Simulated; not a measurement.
CrB2: band structure with PBEsol

CrB2:

```
CELL_PARAMETERS angstrom
2.97000 0.00000 0.00000
-1.48500 2.57210 0.00000
0.00000 0.00000 3.07000
ATOMIC_POSITIONS crystal
Cr 0.00000 0.00000 0.00000
B 0.66667 0.33333 0.50000
B 0.33333 0.66667 0.50000
```

- Program: an electronic-structure code
- Task: band structure
- Functional: PBEsol
- Potentials or basis: built-in PAW
- Cutoff: 420 eV (not typed: the program's choice for these potentials)
- k mesh: 6 × 6 × 5
- Occupations: fermi-dirac, width 0.05 eV
- Spin: collinear spin, ferromagnetic start
- Starting moments: [3.0, 0.0, 0.0] μB
- Path: [["G", "M", "K", "G", "A", "L", "H", "A"], ["L", "M"], ["K", "H"]]
- Points for each segment of the path: 14

| Property | Result |
| --- | --- |
| Pressure | -10.7 GPa |
| Band gap on the k mesh | none (metal or under the smearing width) |
| Net moment | 1.29 μB per cell |
| Absolute moment | 1.34 μB per cell |
| Site moments | Cr +1.20; B -0.01 μB |

Stress tensor (GPa, compression positive):
```
 -9.15   0.00   0.00
  0.00  -9.15   0.00
  0.00   0.00 -13.78
```

Levels at the corners of the path, in eV from the Fermi level:
Spin up:
```csv
point,band 7,band 8,band 9,band 10,band 11,band 12,band 13,band 14,band 15,band 16
Γ,-3.91,-3.78,-2.84,-0.53,-0.53,2.03,2.03,5.17,5.17,7.21
M,-4.15,-4.10,-3.86,-0.90,-0.12,0.39,3.34,5.64,7.17,7.30
K,-8.58,-3.01,-3.01,-0.72,-0.72,-0.59,5.55,5.55,9.15,9.15
Γ,-3.91,-3.78,-2.84,-0.53,-0.53,2.03,2.03,5.17,5.17,7.21
A,-2.10,-2.10,-1.78,-1.78,-0.96,-0.96,-0.68,6.53,9.27,9.27
L,-5.66,-5.15,-4.54,-0.27,0.01,2.16,2.50,3.20,5.29,10.20
H,-6.84,-4.56,-4.56,-0.31,1.87,1.87,1.96,1.96,5.18,11.71
A,-2.10,-2.10,-1.78,-1.78,-0.96,-0.96,-0.68,6.53,9.27,9.27
L,-5.66,-5.15,-4.54,-0.27,0.01,2.16,2.50,3.20,5.29,10.20
M,-4.15,-4.10,-3.86,-0.90,-0.12,0.39,3.34,5.64,7.17,7.30
K,-8.58,-3.01,-3.01,-0.72,-0.72,-0.59,5.55,5.55,9.15,9.15
H,-6.84,-4.56,-4.56,-0.31,1.87,1.87,1.96,1.96,5.18,11.71
```
Spin down:
```tsv
point	band 6	band 7	band 8	band 9	band 10	band 11	band 12	band 13
Γ	-3.44	-3.44	-2.79	-2.58	0.37	0.37	2.74	2.74
M	-10.30	-4.07	-3.73	-2.90	-0.04	1.12	1.87	3.36
K	-9.29	-8.34	-2.49	-2.49	0.29	0.29	0.94	5.92
Γ	-3.44	-3.44	-2.79	-2.58	0.37	0.37	2.74	2.74
A	-8.91	-1.41	-1.41	-0.96	-0.96	-0.70	-0.70	1.02
L	-8.44	-5.42	-4.64	-4.44	1.27	1.55	2.98	3.18
H	-9.12	-6.74	-4.20	-4.20	1.53	2.76	2.76	2.86
A	-8.91	-1.41	-1.41	-0.96	-0.96	-0.70	-0.70	1.02
L	-8.44	-5.42	-4.64	-4.44	1.27	1.55	2.98	3.18
M	-10.30	-4.07	-3.73	-2.90	-0.04	1.12	1.87	3.36
K	-9.29	-8.34	-2.49	-2.49	0.29	0.29	0.94	5.92
H	-9.12	-6.74	-4.20	-4.20	1.53	2.76	2.76	2.86
```

Wall time 2.2 s on 2 threads of Arm Neoverse V2, with other jobs on the host, peak memory 0.29 GiB.

Caveat: the k mesh is coarse (spacing up to 0.41 Å⁻¹), so the values aren't converged; a cell with one magnetic atom can't hold antiferromagnetic order, which such compounds often take; the PAW data sets come from PBE, with cores solved anew for the run's functional, which leaves a small shift of forces and pressure.
